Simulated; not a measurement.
Trial inputs on LiHF₂

All trials start from this input:

```yaml
crystal:
  lattice:
    - [1.4669835874, 0.8469633691, 4.3666887241]
    - [-1.4669835874, 0.8469633691, 4.3666887241]
    - [0.0, -1.6939267382, 4.3666887241]
  atoms:
    - { symbol: Li, position: [0.0, 0.0, 0.0] }
    - { symbol: H, position: [0.5, 0.5, 0.5] }
    - { symbol: F, position: [0.41330188, 0.41330188, 0.41330188] }
    - { symbol: F, position: [0.58669812, 0.58669812, 0.58669812] }
basis:
  ecutwfc: 420
kpoints:
  mp_grid: { grid: [6, 6, 6] }
hamiltonian:
  xc: pbe
scf:
  occupations: { method: gaussian, width: 0.1 }
output:
  forces: true
  stress: true
  eigenvalues: true
```

Command:

```bash
dft run input.yaml --threads 1 --pin off --max-ram 1331MiB --backend cpu --events-out ev --progress --plain --runs-dir out
```

The run converges in 6 SCF iterations on 32 irreducible k-points: pressure 4.69 GPa, largest force 0.053 eV/Å, gap on the sampled k-points 8.46 eV.

These settings were drawn at random to show what each does; none of the numbers is a converged property of the crystal. Each trial's input is given as a difference from the reference's; energies are extrapolated to zero smearing where there is one, and pressure is positive in compression.

Question: Trial 1 (one atom moved):

```diff
 crystal:
   atoms:
-    - { symbol: F, position: [0.41330188, 0.41330188, 0.41330188] }
+    - { symbol: F, position: [0.5116925972, 0.5116925972, 0.2165204456] }
 basis:
+  ecutrho_ratio: 5
+  xc_grid: 2
 kpoints:
-  mp_grid: { grid: [6, 6, 6] }
+  mp_grid: { grid: [3, 3, 3] }
 scf:
+  mixing: { preconditioner: resta }
+  initial_density: { chi_scale: 0, normalization: atom }
+  self_checks: high
+  max_iter: 76
```

What does the program give?

Answer: The run converges in 8 SCF iterations on 10 irreducible k-points: energy 73.7 meV per atom above the reference, pressure 3.43 GPa, largest force 1.569 eV/Å, gap on the sampled k-points 7.97 eV.

Question: Trial 2:

```diff
 kpoints:
-  mp_grid: { grid: [6, 6, 6] }
+  mp_grid: { grid: [4, 6, 3] }
```

What happens?

Answer: The run converges in 6 SCF iterations on 38 irreducible k-points: energy 0.02 meV per atom above the reference, pressure 4.69 GPa, largest force 0.053 eV/Å, gap on the sampled k-points 8.47 eV. It warns that the mesh lowers the symmetry.

Question: Trial 3:

```diff
 basis:
-  ecutwfc: 420
+  ecutwfc: 530
 kpoints:
-  mp_grid: { grid: [6, 6, 6] }
+  mp_grid: { grid: [3, 3, 3] }
 scf:
-  occupations: { method: gaussian, width: 0.1 }
+  occupations: { method: methfessel_paxton }
+  mixing: { q_tf: 0.4 }
+  max_iter: 93
```

What does the program give?

Answer: The run converges in 5 SCF iterations on 6 irreducible k-points: energy 0.59 meV per atom below the reference, pressure 4.80 GPa, largest force 0.051 eV/Å, gap on the sampled k-points 8.49 eV.

Question: Trial 4:

```diff
 scf:
-  occupations: { method: gaussian, width: 0.1 }
+  occupations: { method: methfessel_paxton, width: 0.017 }
+  convergence: { dr2_threshold: "1e-3 eV" }
```

What does the program give?

Answer: The run converges in 3 SCF iterations on 32 irreducible k-points: the reference's energy to 0.01 meV per atom, pressure 4.68 GPa, largest force 0.053 eV/Å, gap on the sampled k-points 8.46 eV. It warns that the SCF threshold is loose for the forces; that the SCF threshold is loose for the stress.

Question: Trial 5:

```diff
 scf:
-  occupations: { method: gaussian, width: 0.1 }
+  occupations: { method: tetrahedron_uncorrected }
```

What does the program give?

Answer: The run converges in 6 SCF iterations on 32 irreducible k-points: the reference's energy to 0.01 meV per atom, pressure 4.69 GPa, largest force 0.053 eV/Å, gap on the sampled k-points 8.46 eV. It warns that the printed bands weren't solved further after the SCF.

Question: Trial 6:

```diff
 basis:
-  ecutwfc: 420
+  ecutwfc: 370
 kpoints:
-  mp_grid: { grid: [6, 6, 6] }
+  mp_grid: { grid: [3, 3, 3] }
 hamiltonian:
-  xc: pbe
+  xc: lda
 scf:
-  occupations: { method: gaussian, width: 0.1 }
+  occupations: { method: cold, width: 0.01 }
+  n_extra_bands: 20
```

What does the program give?

Answer: The run converges in 6 SCF iterations on 6 irreducible k-points: pressure -1.88 GPa, largest force 0.214 eV/Å, gap on the sampled k-points 8.11 eV. It warns that the cutoff lies under the recommended one, 420 eV for these potentials.

Timing: 7 timed runs behind this (inputs of 4 atoms) took 1.8 to 5.6 s of wall time each (median 4.4 s), on one thread (processor not recorded). Of these: LDA single point, 3.1 s; PBE single point (5 runs), 1.8 to 5.6 s each. This isn't a like-for-like benchmark. The program was a development build.
